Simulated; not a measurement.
input.yaml:

```yaml
crystal:
  lattice:
    - [2.7198258435, -1.4597483612, -0.0090038433]
    - [2.7198258435, 1.4597483612, -0.0090038433]
    - [-2.0155816759, 0.0, 5.2952546516]
  atoms:
    - { symbol: Na, position: [0.5, 0.5, 0.5] }
    - { symbol: Ni, position: [0.0, 0.0, 0.0], spin: 1.37 }
    - { symbol: O, position: [0.2857977559, 0.2857977559, 0.8014774582] }
    - { symbol: O, position: [0.7142022441, 0.7142022441, 0.1985225418] }
basis:
  ecutwfc: 420
  ecutrho_ratio: 4
kpoints:
  mp_grid: { grid: [12, 12, 6] }
  band_path:
    path:
      - [[0.0, 0.0, 0.0], [-0.33265542, 0.33265542, 0.0]]
      - [[-0.66734458, -0.33265542, 0.0], [-0.5, -0.5, 0.0], [0.0, 0.0, 0.0], [-0.5, -0.5, 0.5], [-0.69581983, -0.30418017, 0.5]]
      - [[-0.30418017, 0.30418017, 0.5], [0.0, 0.0, 0.5], [0.0, 0.0, 0.0]]
      - [[-0.5, 0.0, 0.5], [0.0, 0.0, 0.0], [-0.5, 0.0, 0.0]]
    npoints: 14
hamiltonian:
  xc: pbe
  hubbard: { sites: [{ species: Ni, l: d, u_eff: 6.2 }] }
scf:
  occupations: { method: gaussian, width: 0.05 }
  lower_state_search: "off"
  n_extra_bands: 16
output:
  forces: true
  stress: true
  eigenvalues: true
  populations: true
  hubbard: { sites: [{ species: Ni, l: d }] }
  dos: { projected: true, de: 0.02, nscf_kmesh: { grid: [18, 18, 9] } }
  bader: true
  write_density: true
  write_potential: true
  elf: true
  volumetric_format: npy
magnetization:
  spin_polarized: true
checkpoint:
  read: start.run
```

Launched as:
```sh
dft run input.yaml --threads 4 --pin off --max-ram 7168MiB --backend cpu --events-out ev --progress --plain --runs-dir out
```

The folder start.run holds the converged state of an earlier run on the same cell; the run starts from that state's density and uses only the symmetry operations that the state has.

The chain of runs began from a cell as deposited in COD, expanded in volume.

Before reading the output: what should come out?

Pressure 0.0 GPa, gap on the mesh zero (metallic), site spin moments Ni 1.25; O -0.14 μB, largest force component 0.007 eV/Å (PBE+U, scalar-relativistic).

About how long does the run take on 4 threads of Intel(R) Xeon(R) Platinum 8488C (Sapphire Rapids), with other jobs on the host, and how much memory does it need?

About 27 s, with a peak of 1.7 GiB.

What the program printed, in part:

```
Na: projections on atomic orbitals take those of the free atom [He] 2s2 2p6 3s1, of charge +0.00 (hamiltonian.pseudopotentials.projection_atoms); the dataset's partial waves leave at most 1.8e-8 of an orbital's norm unspanned inside its sphere
Ni: projections on atomic orbitals take those of the free atom [Ne] 3s2 3p6 3d8 4s2, of charge +0.00 (hamiltonian.pseudopotentials.projection_atoms); the dataset's partial waves leave at most 1.6e-6 of an orbital's norm unspanned inside its sphere
O: projections on atomic orbitals take those of the free atom [He] 2s2 2p4, of charge +0.00 (hamiltonian.pseudopotentials.projection_atoms); the dataset's partial waves leave at most 1.9e-8 of an orbital's norm unspanned inside its sphere
scf.n_extra_bands = 16 over 20 filled bands (N_el = 39.0): the run solves 36 bands
Pseudopotentials: kind: paw
Pseudopotential: Na, paw, valence charge 9, recommended cutoff 420 eV (normal), Na.paw
Pseudopotential: Ni, paw, valence charge 18, recommended cutoff 420 eV (normal), Ni.paw
Pseudopotential: O, paw, valence charge 6, recommended cutoff 420 eV (normal), O.paw
Crystal: 4 atoms, lattice volume = 41.994 Å³
Basis set: ecut = 420 eV, 823 PW (Γ), exchange–correlation on 48×48×80 points (8 copies of the dense FFT grid, shifted against one another)
Bands: 36, of which v1, the nominal top of the filled ones, is band 20 counted from 1 (19 counted from 0)
Symmetry: 4 space group operations
Space group: C2/m (ITA 12), of the structure as read, at distance tolerance 3.5e-5 Å
Magnetic group: BNS 12.58 (UNI 65), of the structure as read, at distance tolerance 3.5e-5 Å
k-points: 242 of 864
Initial density: read from a saved state, or passed on in memory by an earlier SCF of this step, an earlier step, the calling program or the single point that the run made first
Starting moments: Σ|m| = 1.37 μB on 1 of 4 sites; this step starts from the density that it was given
Initial wavefunctions: pseudopotential atomic-orbital guess
Functional: x = pbe(κ = 0.804, μ = 0.21951), c = pbe(β = 0.06672)
iter 1 solved again at ethr=2.43e-8 eV; its pass at ethr=3.10e-3 eV (dr2=9.48e-6 eV) is discarded
```

SCF trace (energy estimate counted from the last row):
```
iteration  ΔE (eV)  density residual (eV)  M (μB)
        1  1.0e-06               2.94e-11   1.000
        2    0.000               4.69e-11   1.000
```

```
SCF 1 converged in 2 iterations: F = -8458.320984 eV  dr2 = 4.69e-11
NSCF: frozen V_eff on 130 k-points
NSCF: frozen V_eff on 775 k-points
SCF converged after 2 iterations
Magnetization: 1.0000 μB (20.0000 up, 19.0000 down)
Absolute magnetization: 1.7029 μB (∫|ρ↑−ρ↓|, with the PAW one-centre terms)
Per-site moments (μB) at R_I (Å): [(0.00031, 0.97264), (1.24584, 0.80550), (-0.13889, 0.80550), (-0.13889, 0.80550)]
Free energy (F): -8458.320984 eV
E sigma→0 (E₀):  -8458.320895 eV
Entropy (-TS):   -0.000177 eV (-0.044 meV/atom)
Fermi energy:    8.227215 eV
--- Forces (eV/Å), atoms counted from 1 ---
  atom   1  Na     0.00000000     0.00000000     0.00000000
  atom   2  Ni     0.00000000     0.00000000     0.00000000
  atom   3  O      0.00687795     0.00000000     0.00723936
  atom   4  O     -0.00687795     0.00000000    -0.00723936
--- Stress (GPa, compression-positive) ---
        0.013667       0.000000      -0.066359
        0.000000      -0.057983       0.000000
       -0.066395       0.000000      -0.014082
  P = ⅓ Tr σ = -0.0195 GPa (-0.195 kbar)
--- Band table (eV; the first three rows and the last of 484) ---
  k-point 0 ↑: bands = ["-96.0926", "-56.5007", "-56.4778", "-56.3351", "-41.7571", "-13.7269", "-13.6061", "-13.6045", "-9.8150", "-8.3083", "1.3077", "1.7306", "2.3111", "3.0384", "3.3551", "5.5084", "7.1975", "7.2143", "7.4556", "8.1781", "9.2359", "12.3374", "16.2185", "18.3126", "23.5337", "25.6888", "25.9539", "26.5815", "26.9148", "27.1584", "29.8447", "30.3430", "30.5316", "30.9402", "32.1417", "33.2620"]
  k-point 1 ↑: bands = ["-96.0925", "-56.5007", "-56.4778", "-56.3351", "-41.7571", "-13.7317", "-13.6061", "-13.6045", "-9.7695", "-8.3597", "1.3250", "1.7778", "2.3129", "3.0404", "3.3556", "5.5473", "6.9743", "7.1829", "7.4378", "8.1963", "9.2503", "12.6883", "16.0418", "18.2495", "23.5005", "25.1147", "25.9356", "26.1945", "27.3365", "28.5718", "29.4424", "30.0833", "30.4631", "30.5939", "32.2489", "33.3236"]
  k-point 2 ↑: bands = ["-96.0924", "-56.5007", "-56.4778", "-56.3351", "-41.7570", "-13.7413", "-13.6062", "-13.6046", "-9.6678", "-8.4729", "1.3520", "1.8868", "2.3166", "3.0453", "3.3566", "5.6869", "6.4623", "7.1539", "7.4042", "8.2287", "9.2787", "13.5380", "15.4675", "18.1674", "23.4723", "24.2746", "25.9059", "26.7292", "27.8335", "28.5593", "29.5267", "29.9618", "30.1028", "31.2366", "31.7880", "33.6576"]
  k-point 241 ↓: bands = ["-94.4326", "-54.9824", "-54.9582", "-54.5261", "-41.7396", "-13.8364", "-13.6416", "-13.6346", "-8.8264", "-8.7294", "1.8065", "3.4882", "3.9797", "4.1522", "5.2434", "5.6036", "6.0566", "6.0840", "6.6212", "11.3756", "11.4011", "17.1142", "17.7446", "18.6911", "19.9248", "22.1453", "22.5393", "26.3289", "26.4413", "26.9255", "27.6182", "31.4696", "31.7506", "35.8375", "36.0293", "36.5254"]
--- Löwdin populations: 4 sites ---
  site symbol       q [e]    m [muB]
     0     Na      8.2714     0.0074
     1     Ni     16.7499     1.2901
     2      O      6.9095    -0.1533
     3      O      6.9095    -0.1533
--- Bader charges: 4 sites ---
  site symbol  charge [e]  shift [e]    m [muB]
     0     Na      0.8510     0.0006     0.0012
     1     Ni      1.3162     0.0074     1.3073
     2      O     -1.0836     0.0034    -0.1543
     3      O     -1.0836     0.0034    -0.1543
  estimated error of the sums over rays = 5.8e-4 e
--- Occupation matrices: 1 shell (run DFT+U table (all-electron-ortho-atomic); ε = 1.76e-3) ---
  Ni1 d_3D up     Tr n = 4.7419  λ = 0.757 0.990 0.998 0.998 0.999
  Ni1 d_3D dn     Tr n = 3.4549  λ = 0.169 0.293 0.997 0.998 0.998
```

Total energies depend on the potentials used, so only differences within one code and one set of settings carry meaning.

Open d and f shells can converge to several self-consistent states; this is the one that the run reached. Site moments are of spin, integrated over atomic spheres.
